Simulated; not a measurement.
# Stress against strain in LaC2

```xyz
3
Lattice="-1.9670 1.9670 3.2860 1.9670 -1.9670 3.2860 1.9670 1.9670 -3.2860" Properties=species:S:1:pos:R:3 pbc="T T T"
La    0.0000    0.0000    0.0000
C     0.0000    0.0000    2.6485
C     0.0000    0.0000    3.9235
```

Atoms are numbered in the order listed.

The geometry is COD entry 4124622, unchecked; take it as a test cell.

Spin–orbit coupling is left out, though it moves levels of the heavy atoms by tenths of an eV or more.

Computed with DFT, PBEsol, all-electron LAPW, scalar-relativistic.

Sampling and basis: a Γ-centred 15×15×15 k mesh, Fermi–Dirac smearing of 0.05 eV, basis error target 0.5 meV/atom, no spin polarisation.

The strain is applied along the Cartesian axes of the cell as listed (the other components stay zero). Fractional coordinates are held (clamped ions).

σ is the change of stress from the unstrained cell, whose pressure is -1.10 GPa (positive in compression); in σ tension is positive, so slopes are stress–strain coefficients at that pressure. In a metal the k mesh adds noise.

Only quantities that a quadratic follows smoothly over the whole series are listed; rougher ones are left out.

```
εxx = εyy  σzz (GPa)  σxx (GPa)
  -0.0200      -1.09      -4.68
   0.0000       0.00       0.00
   0.0100       0.51       1.91
   0.0200       0.98       3.58
```

(1) Fit the series and read off the stiffness at zero strain.

(2) One run, at εxx = εyy = -0.0100, is withheld. Predict its row.

## Answers

(1) Least-squares fits y = p0 + p1 x + p2 x² to the rows give σzz (GPa): p1 = 51.8, p2 = -140; σxx (GPa): p1 = 206, p2 = -1400. So C13 + C23 = 52 GPa and C11 + C12 = 206 GPa, for these axes.

(2) The fits give -0.53, -2.21; the run gave -0.53, -2.19.

Run times: 5 timed runs behind this (inputs of 3 atoms) took 3.9 to 6.5 min of wall time each (median 5.5 min), on one thread of Intel Xeon 6975P-C (Granite Rapids) or Intel Xeon Platinum 8488C (Sapphire Rapids). Launch command: `dft run input.yaml --threads 1 --pin off --max-ram 4096MiB --backend cpu --events-out ev --progress --plain --runs-dir out`. The hosts were shared, and the program was a development build.
